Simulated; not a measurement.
The system is MgCd.

```
CELL_PARAMETERS angstrom
0.00000 2.96791 2.96791
2.96791 0.00000 2.96791
2.96791 2.96791 0.00000
ATOMIC_POSITIONS crystal
Cd 0.00000 0.00000 0.00000
Mg 0.50000 0.50000 0.50000
```

The cell comes from a database or a generator and needn't be the stable form of this composition.

Base run:

- Program: an electronic-structure code
- Functional: LDA
- Potentials or basis: all-electron LAPW, scalar-relativistic
- Cutoff: 179 eV (chosen from the basis error)
- Basis error allowed: 0.001 eV/atom
- k mesh: 8 × 8 × 8
- Occupations: gaussian, width 0.1 eV
- Spin: no spin polarisation

Its results: band gap on the k mesh none (metal or under the smearing width); pressure -3.3 GPa.

Q: The run is repeated on the same cell with these changes: functional from LDA to RPBE. What comes out?

A: Band gap on the k mesh none (metal or under the smearing width); pressure 1.1 GPa.

RPBE binds less tightly than LDA, so the same cell stands under more pressure.

Wall time of the runs with 2 atoms in the input: LDA single point, 4.1 s; RPBE single point, 4.4 s. They ran on one thread of Arm Neoverse V2. This isn't a like-for-like benchmark. The hosts were shared, and the program was a development build.
